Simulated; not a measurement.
YHg:

```
Hg Y
1.0
     3.68000    0.00000    0.00000
     0.00000    3.68000    0.00000
     0.00000    0.00000    3.68000
Hg Y
1 1
Direct
  0.00000 0.00000 0.00000
  0.50000 0.50000 0.50000
```

```yaml
Program: an electronic-structure code
Task: relaxation of cell and atoms
Functional: revPBE
Potentials_or_basis: built-in PAW
Cutoff: "420 eV (not typed: the program's choice for these potentials)"
k_mesh: 7 × 7 × 7
Occupations: fermi-dirac, width 0.05 eV
Spin: no spin polarisation
```

At the start: volume 24.92 Å³/atom.

Problem. Where does the relaxation end?

Solution. It ends after 5 steps and the volume is 26.50 Å³/atom (+6.3 %); space group Pm-3m (No. 221, to 0.05 Å).

Step by step:
| step | energy change (eV) | largest force (eV/Å) | volume (Å³) |
| --- | --- | --- | --- |
| 1 | 0.0000 | 0.0000 | 49.84 |
| 2 | -0.0265 | 0.0000 | 54.92 |
| 3 | -0.0393 | 0.0000 | 53.19 |
| 4 | -0.0394 | 0.0000 | 52.99 |
| 5 | -0.0400 | 0.0000 | 52.99 |

Final structure:
```
Hg Y
1.0
     3.75609    0.00000    0.00000
     0.00000    3.75609    0.00000
     0.00000    0.00000    3.75609
Hg Y
1 1
Direct
  0.00000 0.00000 0.00000
  0.50000 0.50000 0.50000
```

Caveat: the plane-wave basis is chosen anew once the cell has moved, so the energies of steps on either side of that aren't comparable; the PAW data sets come from PBE, with cores solved anew for the run's functional, which leaves a small shift of forces and pressure.

Cost: the revPBE cell relaxation behind this (2 atoms in its input) took 4.7 s (wall time) on 2 threads of Arm Neoverse V1, with a peak memory of 0.32 GiB. Launch command: `dft run input.yaml --threads 2 --pin off --max-ram 5632MiB --backend cpu --events-out ev --progress --plain --runs-dir out`. The host was shared with other jobs. The program was a development build.
